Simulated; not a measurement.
Mg2Si (Fm-3m) from a database of computed structures, relaxed with r2SCAN. Space group Fm-3m (No. 225), cubic; a = 6.338 Å in the conventional setting, 21.22 Å³ an atom. Mg has 4 Si at 2.74 Å; Si has 8 Mg at 2.74 Å.

The axes x, y and z are those of this cell:
```yaml
crystal:
  lattice:
    - [0.00000, 3.16897, 3.16897]
    - [3.16897, 0.00000, 3.16897]
    - [3.16897, 3.16897, 0.00000]
  atoms:
    - { symbol: Mg, position: [0.25000, 0.25000, 0.25000] }
    - { symbol: Mg, position: [0.75000, 0.75000, 0.75000] }
    - { symbol: Si, position: [0.00000, 0.00000, 0.00000] }
```

Unstrained: With r2SCAN the valence top lies at Γ and the conduction bottom at X, 0.445 eV higher; the smallest vertical gap, at X, is 2.481 eV. With HSE06 the valence top lies at Γ and the conduction bottom at X, 0.562 eV higher; the smallest vertical gap, at Γ, is 2.538 eV. Meshes: r2SCAN 8×8×8, HSE06 6×6×6. Strains are changes of length per length. After each strain the atoms were relaxed again with r2SCAN within the symmetry that the strain leaves, so tilts or polar shifts that break it weren't tested; points keep the names that they have in the unstrained zone. Calculated for a static, non-magnetic cell.

(1) Estimate what isotropic +1.55 % on every length does to the gap.

(2) Apply uniaxial +5.64 % along x, other directions held. How far does the gap move, against the unstrained cell?

## Answers

(1) r2SCAN: the gap goes from 0.445 to 0.494 eV (+0.049 eV). HSE06: the gap goes from 0.562 to 0.608 eV (+0.046 eV). The r2SCAN energy rises by 8.0 meV an atom.

(2) r2SCAN: the gap goes from 0.445 to 0.333 eV (-0.112 eV); with r2SCAN the top three valence levels at Γ, degenerate before, become 2+1 from the top over 267 meV. HSE06: the gap goes from 0.562 to 0.450 eV (-0.112 eV). The r2SCAN energy rises by 25.1 meV an atom.

The meshes of the hybrids are coarse, so their gaps aren't converged to the digits shown.

The splittings at Γ are without spin-orbit coupling, which regroups them where it is of like size or larger.

Wall time of the runs with 3 atoms in the input: r2SCAN single point (3 runs), 1.9 to 2.9 s each; HSE06 single point (3 runs), 29 to 37 s each. They ran on 4 threads of Arm Neoverse V1. Launch command: `dft run input.yaml --threads 4 --pin off --max-ram 5529MiB --backend cpu --events-out ev --progress --plain --runs-dir out`. Each time covers all that its run computed. The hosts were shared, so the times are rough. The program was a development build.
